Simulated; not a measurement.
**Equation of state of LaGe**

A database entry relaxed whole under r2SCAN (Cmcm):

```
CELL_PARAMETERS angstrom
2.29000 -6.96297 0.00000
2.29000 6.96297 0.00000
0.00000 0.00000 6.76392
ATOMIC_POSITIONS crystal
La 0.95339 0.04661 0.75000
La 0.04661 0.95339 0.25000
La 0.77394 0.22606 0.25000
La 0.22606 0.77394 0.75000
Ge 0.59950 0.40050 0.55683
Ge 0.40050 0.59950 0.05683
Ge 0.40050 0.59950 0.44317
Ge 0.59950 0.40050 0.94317
```

The cell was scaled uniformly, its shape held, and the atoms relaxed at each volume with plane-wave PAW DFT (r2SCAN, 500 eV, 8×8×5 Γ-centred mesh, fermi-dirac occupations of width 0.100 eV; no spin, no spin-orbit coupling). One row is withheld.

| volume (Å³/atom) | energy over the lowest (meV/atom) | pressure (GPa) |
| --- | --- | --- |
| 25.345 | 21.6 | 4.63 |
| 25.885 | 9.1 | 2.92 |
| 26.424 | 2.1 | 1.38 |
| 26.963 | 0.0 | 0.00 |
| 27.502 | 2.4 | -1.27 |
| 28.042 | ? | ? |
| 28.581 | 18.8 | -3.43 |

Q: Fit the pressures of the other rows to the third-order Birch-Murnaghan form.

A: With f = [(V₀/V)^(2/3) − 1]/2 and P = 3B₀f(1 + 2f)^(5/2)[1 + 3(B₀′ − 4)f/2], least squares gives V₀ = 26.96 Å³ an atom, B₀ = 66.1 GPa and B₀′ = 4.1; the rows miss the fit by less than 0.01 GPa. The slope of the energies differs from these pressures by 0.07 GPa, since they are taken to zero smearing while pressures follow the free energy.

Q: What does the withheld row hold?

A: The fit gives -2.40 GPa at 28.042 Å³; the run gave -2.40 GPa and 8.8 meV an atom.

Caveats: the shape of the cell was held, so B₀ is an upper bound where the axes differ in stiffness; 0 K, fixed nuclei; the symmetry was kept, and this need not be the phase that is stable at 0 K; one mesh for all volumes; pressure is positive in compression.

Timing: 8 timed runs behind this (inputs of 8 atoms) needed 2.8 to 4.8 min of wall time each (median 4.3 min), on 2 threads of Arm Neoverse V2. Launch command: `dft run input.yaml --threads 2 --pin off --max-ram 5632MiB --backend cpu --events-out ev --progress --plain --runs-dir out`. The hosts were shared with other jobs. The program was a development build.
